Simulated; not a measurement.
Set up this calculation, as the native input.

```yaml
Task: relaxation of cell and atoms
Functional: PBEsol
Potentials_or_basis: built-in PAW
Cutoff: "420 eV (not typed: the program's choice for these potentials)"
k_mesh: 7 × 7 × 7
Occupations: fermi-dirac, width 0.05 eV
Spin: no spin polarisation
```

The system is LaTe.

```
La Te
1.0
     0.00000    3.21800    3.21800
     3.21800    0.00000    3.21800
     3.21800    3.21800    0.00000
La Te
1 1
Cartesian
  0.0000 0.0000 0.0000
  3.2180 3.2180 3.2180
```

One way to write it, as run:

input.yaml

```yaml
crystal:
  lattice:
    - [0.0, 3.218, 3.218]
    - [3.218, 0.0, 3.218]
    - [3.218, 3.218, 0.0]
  atoms:
    - { symbol: La, position: [0.0, 0.0, 0.0] }
    - { symbol: Te, position: [0.5, 0.5, 0.5] }
hamiltonian:
  xc: pbesol
  pseudopotentials: { kind: paw }
kpoints:
  mp_grid: { grid: [7, 7, 7] }
scf:
  occupations: { method: fermi_dirac, width: 0.05 }
output:
  forces: true
  stress: true
  eigenvalues: true
relax:
  f_tol: 0.01
  max_steps: 40
  cell: { stress_tol: 0.05 }
```

Potentials or basis: built-in PAW.

Run with:

```console
$ dft run input.yaml --threads 2 --pin off --max-ram 5632MiB --backend cpu --events-out ev --progress --plain --runs-dir out
```

It gave:

```json
{
 "Relaxed volume": "32.66 Å³/atom",
 "Relaxed cell": "a = 4.521 Å, b = 4.521 Å, c = 4.521 Å, α = 60.00°, β = 60.00°, γ = 60.00°",
 "Space group after relaxing (to 0.05 Å)": "Fm-3m (No. 225)",
 "Energy gained by relaxing": "2.6 meV/atom",
 "Ionic steps": "4",
 "Pressure after relaxing": "0.0 GPa",
 "Band gap on the k mesh": "none (metal or under the smearing width)"
}
```

Caveat: the plane-wave basis is chosen anew once the cell has moved, so the energies of steps on either side of that aren't comparable; the PAW data sets come from PBE, with cores solved anew for the run's functional, which leaves a small shift of forces and pressure.

It took 4 s on 2 threads of Intel(R) Xeon(R) Platinum 8375C CPU @ 2.90GHz (Ice Lake), on a shared host, peak memory 0.43 GiB.
